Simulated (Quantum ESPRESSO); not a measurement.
**LaCoO3 under changes of volume**

One of the cells (11.238 Å³/atom); the others are scaled copies at fixed shape and fractional positions:

```
La Co O
1.0
     2.72862    1.57537    4.35715
    -2.72862    1.57537    4.35715
     0.00000   -3.15074    4.35715
La Co O
2 2 6
Direct
  0.75000 0.75000 0.75000
  0.25000 0.25000 0.25000
  0.50000 0.50000 0.50000
  0.00000 0.00000 0.00000
  0.69785 0.25000 0.80215
  0.25000 0.80215 0.69785
  0.80215 0.69785 0.25000
  0.30215 0.75000 0.19785
  0.75000 0.19785 0.30215
  0.19785 0.30215 0.75000
```

| Item | Value |
| --- | --- |
| Program | Quantum ESPRESSO 7.5 |
| Functional | PBE |
| Potentials or basis | GBRV 1.5 PBE |
| Cutoff | 612 eV |
| Density cutoff | 4898 eV |
| k mesh | 4 × 4 × 4 |
| Occupations | fermi-dirac, width 0.05 eV |
| Spin | collinear spin, ferromagnetic start |
| Starting moments | [0.0, 0.0, 2.0, 2.0, 0.0, 0.0, 0.0, 0.0, 0.0, 0.0] μB |

| volume (Å³/atom) | energy over the lowest point (meV/atom) | pressure (GPa) | moment (μB per cell) | largest force (eV/Å) |
| --- | --- | --- | --- | --- |
| 10.577 | 37.22 | 15.7 | 2.37 | 0.061 |
| 10.797 | 18.67 | 10.7 | 2.41 | 0.015 |
| 11.017 | 6.73 | 6.2 | 2.44 | 0.030 |
| 11.238 | ? | ? | ? | ? |
| 11.458 | 0.00 | -0.3 | 3.29 | 0.088 |
| 11.678 | 2.20 | -3.5 | 3.35 | 0.123 |

Problem. What does the run at 11.238 Å³/atom give?

Solution. Energy over the lowest point 0.82 meV/atom; pressure 2.2 GPa; moment 2.47 μB per cell; largest force 0.072 eV/Å.

Worked out: A Birch-Murnaghan fit of order 3 (a polynomial in V^(-2/3)) to the other rows has its minimum at 11.41 Å³/atom with B0 = V·E''(V) = 141 GPa (rough, since the energies scatter) at fixed shape and positions, which overstates the stiffness. It gives 1.10 meV/atom at 11.238 Å³/atom, against the run's 0.82, and -dE/dV = 2.4 GPa, against 2.2. The moment follows no smooth curve through the other rows.

Energies are extrapolated to zero smearing.

Caveats: some runs use coarse meshes.

Run times: 6 timed runs behind this (PBE single point; inputs of 10 atoms) took 3.3 to 7 min of wall time each (median 3.8 min), on 2 MPI ranks of Intel Xeon Platinum 8259CL (Skylake/Cascade Lake). Launch command: `OMP_NUM_THREADS=1 mpirun -n 2 pw.x -nk 2 -in pw.in > pw.out`. The hosts were shared with other jobs, which can slow a run.
